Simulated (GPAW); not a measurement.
# MoPt (P1) in GPAW: single point with PBE

Aim: the single point of MoPt with PBE.

Everything below comes from runs of GPAW 26.7.0. Logs are shortened: lines on timing, memory, paths and dates and some standing lists are left out, and cuts for length are marked. The log counts tension as positive stress, the text compression.

### 1 The cell of the first run

The typed cell holds 2 atoms: a = 2.821 Å, b = 2.821 Å, c = 4.527 Å, α = 90.00°, β = 90.00°, γ = 120.00°.

The cell comes from a database or a generator and needn't be the stable form of this composition.

### 2 Single point, PBE (atoms moved at random, drawn with an rms of 0.05 Å)

Input file run.py:

```python
from ase import Atoms
from ase.dft.bandgap import bandgap
from ase.io import write
from ase.units import GPa
from gpaw import GPAW, PW

atoms = Atoms(['Pt', 'Mo'],
              cell=[[2.8214747274, 0.0, 0.0],
                    [-1.4107373637, 2.44346879, 0.0],
                    [0.0, 0.0, 4.527088]],
              scaled_positions=[[0.340468, 0.670303, 0.503502],
                                [0.677421, 0.331004, 0.01314]],
              pbc=True)

calc = GPAW(mode=PW(600),
            xc='PBE',
            kpts={'size': (11, 11, 6), 'gamma': True},
            occupations={'name': 'fermi-dirac', 'width': 0.05},
            nbands=28,
            convergence={'density': 1e-05, 'energy': 1e-05},
            maxiter=150,
            txt='gpaw.txt')
atoms.calc = calc
energy = atoms.get_potential_energy()
forces = atoms.get_forces()
stress = atoms.get_stress()
calc.write('gs.gpw')
write('result.traj', atoms)
print(f'Energy: {energy:.6f} eV')
print('Forces (eV/A):')
print(forces.round(4))
print('Stress (GPa):', (stress / GPa).round(3))
print('Fermi level:', round(calc.get_fermi_level(), 4), 'eV')
print(f'Gap: {bandgap(calc)[0]:.4f} eV, direct: {bandgap(calc, direct=True)[0]:.4f} eV')
```

Potentials or basis: GPAW PAW data sets (gpaw-data 1.2.1), pw.

The run is started by

```console
$ OMP_NUM_THREADS=1 python run.py
```

gpaw.txt:

```text
__  _  _
 | _ |_)|_||  |
 |__||  | ||/\| - 26.7.0

Input parameters:
  mode=PW(ecut=600.0),
  convergence={'density': 1e-05, 'energy': 1e-05},
  kpts=MonkhorstPack(size=(11, 11, 6), gamma=True),
  maxiter=150,
  nbands=28,
  occupations=Occupations(name='fermi-dirac', width=0.05),
  xc=XC(name='PBE')

Diagonalizing LCAO Hamiltonian
Converting LCAO to pw mode

        Pt

          Mo

Atoms  # Å, Bohr magnetons
|   | symbol |        x |        y |        z |    initial magnetic moments |
|---|--------|----------|----------|----------|-----------------------------|
| 0 |     Pt | 0.015000 | 1.637864 | 2.279398 | ( 0.0000,  0.0000,  0.0000) |
| 1 |     Mo | 1.444367 | 0.808798 | 0.059486 | ( 0.0000,  0.0000,  0.0000) |

Unit cell  # Å
| periodic |         x |        y |        z |  lengths |     angles |
|----------|-----------|----------|----------|----------|------------|
|      yes |  2.821475 | 0.000000 | 0.000000 | 2.821475 |  90.000000 |
|      yes | -1.410737 | 2.443469 | 0.000000 | 2.821475 |  90.000000 |
|      yes |  0.000000 | 0.000000 | 4.527088 | 4.527088 | 120.000000 |

Number of symmetries: 1
Symmetry operations  # r_c * U_cc + t_c -> r_c
|   | kind |            matrix            |
|---|------|------------------------------|
| 0 |  E   |  1, 0, 0,  0, 1, 0,  0, 0, 1 |

BZ-sampling:
  Number of BZ points: 726
  Number of IBZ points: 364

  Monkhorst-Pack size: [11, 11, 6]
  Monkhorst-Pack shift: [0.0, 0.0, 0.08333333333333333]

K-points  # in reciprocal-cell coordinates
|     |                                coordinates |     weight |
|-----|--------------------------------------------|------------|
|   0 | (  0.00000000,   0.00000000,   0.00000000) | 0.00137741 |
|   1 | (  0.00000000,   0.00000000,   0.16666667) | 0.00275482 |
|   2 | (  0.00000000,   0.00000000,   0.33333333) | 0.00275482 |
|   3 | (  0.00000000,   0.00000000,   0.50000000) | 0.00137741 |
|   4 | (  0.00000000,   0.09090909,  -0.33333333) | 0.00275482 |
|   5 | (  0.00000000,   0.09090909,  -0.16666667) | 0.00275482 |
|   6 | (  0.00000000,   0.09090909,   0.00000000) | 0.00275482 |
|   7 | (  0.00000000,   0.09090909,   0.16666667) | 0.00275482 |
|   8 | (  0.00000000,   0.09090909,   0.33333333) | 0.00275482 |
|   9 | (  0.00000000,   0.09090909,   0.50000000) | 0.00275482 |
| ... |                                            |            |
| 363 | (  0.45454545,   0.45454545,   0.50000000) | 0.00275482 |

Plane wave coefficients: 1087
Cutoff: 600.0 eV

Spin-components: 1 (collinear spins)
Bands:           28
Projectors:      12
Spin-degeneracy: 2
Datatype:        complex128

Parallelization:
  kpt:    1
  domain: 1
  band:   1

Density:
  Valence electrons: 30.0
  Components: 1
  Grid points: [16 16 27]
  Charge: 0.0  # |e|

Potential:
  Grid points: [16 16 27]

species:
  Pt:
    name:    Platinum
    Z:       78.0
    valence: 16
    core:    62
    charge:  0.0  # [|e|]
    compensation charges:
      type: gauss
      rc: 0.41  # [Å]
      lmax: 2
    cutoffs:
      filter: 2.26  # [Å]
      core: 2.26  # [Å]
    projectors
    | kind |    occ | energy [eV] | rcut [Å] |
    |------|--------|-------------|----------|
    |   6s |  1.000 |      -5.628 |    1.307 |
    |   5p |  6.000 |     -56.051 |    1.371 |
    |   6p |  0.000 |      -0.845 |    1.371 |
    |   5d |  9.000 |      -6.153 |    1.307 |
    |    s |        |      21.583 |    1.307 |
    |    d |        |      21.058 |    1.307 |

    Using partial waves for Pt as LCAO basis

  Mo:
    name:    Molybdenum
    Z:       42.0
    valence: 14
    core:    28
    charge:  0.0  # [|e|]
    compensation charges:
      type: gauss
      rc: 0.38  # [Å]
      lmax: 2
    cutoffs:
      filter: 2.16  # [Å]
      core: 1.42  # [Å]
    projectors
    | kind |    occ | energy [eV] | rcut [Å] |
    |------|--------|-------------|----------|
    |   4s |  2.000 |     -64.307 |    1.238 |
    |   5s |  1.000 |      -4.084 |    1.238 |
    |   4p |  6.000 |     -38.491 |    1.296 |
    |   5p |  0.000 |      -1.044 |    1.296 |
    |   4d |  5.000 |      -3.754 |    1.296 |
    |    d |        |      23.458 |    1.296 |

    Using partial waves for Mo as LCAO basis

Reference energy: -610509.435399  # eV

eigensolver:
  PPCG
  Converge bands: occupied
  niter=2

density mixing:
  MSR1-Mixer
  Pratt-step length: 0.05
  Maximum mixing coefficient: 0.75
  Old densities: 10
  SVD Regularization: 0.005
  Good broyden scale: 1.0
  Trust region scale: 1.0
  Backstep threshold: 4.0
  History deletion threshold: 6.0
  Fourier metric: weight=20.0, sigma=0.015

occupation numbers:
  Fermi-Dirac:
    width: 0.0500  # eV

poisson solver:
  ecut: 4800.0  # eV

xc functional:
  name: PBE with 2 nearest neighbor stencil

convergence criteria:
- Maximum integral of absolute [dens]ity change: 1e-05 electrons / valence electron
- Maximum [total energy] change in last 3 cyles: 1e-05 eV / valence electron
- Maximum integral of absolute [eigenst]ate change: 4e-08 eV^2 / valence electron
maximum number of iterations: 150

SCF iterations
|iter     | |      energy | eigst |  dens |
|---------|-|-------------|-------|-------|
|iter:   1| |  -19.633042 | +0.29 |       |
|iter:   2| |  -19.202495 | -2.26 | -1.03 |
|iter:   3| |  -18.588941 | -1.82 | -1.09 |
|iter:   4| |  -18.015518 | -2.14 | -1.24 |
|iter:   5| |  -18.011936 | -3.63 | -2.07 |
|iter:   6| |  -18.011976 | -3.41 | -2.27 |
|iter:   7| |  -18.012245 | -4.70 | -2.96 |
|iter:   8| |  -18.012286 | -6.16 | -3.74 |
|iter:   9| |  -18.012284c| -6.36 | -3.86 |
|iter:  10| |  -18.012279c| -7.74c| -4.20 |
|iter:  11| |  -18.012274c| -7.63c| -4.50 |
|iter:  12| |  -18.012272c| -7.89c| -4.95 |
|iter:  13| |  -18.012273c| -8.67c| -6.15c|

Converged in 13 steps
Energy contributions relative to reference atoms: (reference = -610509.435399)

Energy contributions:
  Kinetic:         -24.008999
  Coulomb:          15.602493
  Zero:             -0.761839
  External:          0.000000
  Xc:               -8.838542
  Entropy:          -0.010770
  Spinorbit:         0.000000
  ----------------------------
  Free energy:     -18.017657
  Extrapolated:    -18.012273

dipole moment: (0.341906, -0.005706, -15.755968)  # |e|*Ang

Fermi level: 12.746
Eigenvalues  # (at kpt = [0.000, 0.000, 0.000])
| band index |      eig [eV] | occ [0-2] |
|------------|---------------|-----------|
|          0 |       -48.469 |     2.000 |
|        ... |               |           |
|          8 |         6.469 |     2.000 |
|          9 |         9.024 |     2.000 |
|         10 |         9.024 |     2.000 |
|         11 |        10.309 |     2.000 |
|         12 |        10.339 |     2.000 |
|         13 |        10.406 |     2.000 |
[... 8 lines left out ...]
|         22 |        29.732 |     0.000 |
|         23 |        33.222 |     0.000 |
|        ... |               |           |
|         27 |        35.250 |     0.000 |

No gap
No difference between direct/indirect transitions

Forces  # eV/Ang
|        x |        y |        z |
|----------|----------|----------|
|  0.09144 | -0.07112 |  0.43142 |  # Pt   0
| -0.09144 |  0.07112 | -0.43149 |  # Mo   1

Stress tensor  # eV/Ang^3
|         x |         y |         z |
|-----------|-----------|-----------|
|  0.017070 | -0.001584 | -0.000644 |
| -0.001584 |  0.014567 |  0.000510 |
| -0.000644 |  0.000510 |  0.005210 |

# Writing to gs.gpw (mode='')
```

It took 3 min on 1 thread of Arm Neoverse V2, shared host; peak memory 0.39 GiB.

What came out:

* Free energy: -18.0177 eV
* Pressure: -2.0 GPa
* Largest force: 0.447 eV/Å
* Band gap on the k mesh: none (metal or under the smearing width)

Forces in eV/Å, atoms in the order of the input:
```
Pt   0.091 -0.071  0.431
Mo  -0.091  0.071 -0.431
```

Levels at points of the mesh, in eV from the Fermi level:
```csv
k point,band 12,band 13,band 14,band 15,band 16,band 17,band 18,band 19
"(0.00, 0.00, 0.00)",-2.44,-2.41,-2.34,-0.69,-0.68,0.33,2.01,2.09
"(0.00, 0.00, 0.50)",-3.85,-2.66,-2.64,-2.02,0.04,0.08,1.95,1.99
```

The run has no spin-orbit coupling, so splittings on Pt are missing.
